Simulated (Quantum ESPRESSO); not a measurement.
CsH:

```
Cs H
1.0
     0.00000    3.18800    3.18800
     3.18800    0.00000    3.18800
     3.18800    3.18800    0.00000
Cs H
1 1
Direct
  0.00000 0.00000 0.00000
  0.50000 0.50000 0.50000
```

Base run:

```yaml
Program: Quantum ESPRESSO 7.5
Functional: PBEsol
Potentials_or_basis: GBRV 1.5 PBEsol
Cutoff: 612 eV
Density_cutoff: 4898 eV
k_mesh: 7 × 7 × 7
Occupations: fermi-dirac, width 0.05 eV
Spin: no spin polarisation
```

Its results: band gap on the k mesh 2.41 eV, direct; pressure -0.6 GPa.

Problem. The run is repeated on the same cell with these changes: functional from PBEsol to LDA; potentials or basis from GBRV 1.5 PBEsol to GBRV 1.5 LDA. What comes out?

Solution. Band gap on the k mesh 2.24 eV, direct; pressure -1.3 GPa.

Caveats: spin-orbit coupling is left out, which moves the levels of the heavy elements; the mesh misses the band edges, which the band path finds closer together; some levels on the path didn't converge (some runs).

Wall time of the runs with 2 atoms in the input: LDA band structure, 28 s on 2 MPI ranks of Arm Neoverse V2; PBEsol band structure, 35 s on 2 MPI ranks of Arm Neoverse V1. This isn't a like-for-like benchmark. The hosts were shared with other jobs, which can slow a run.
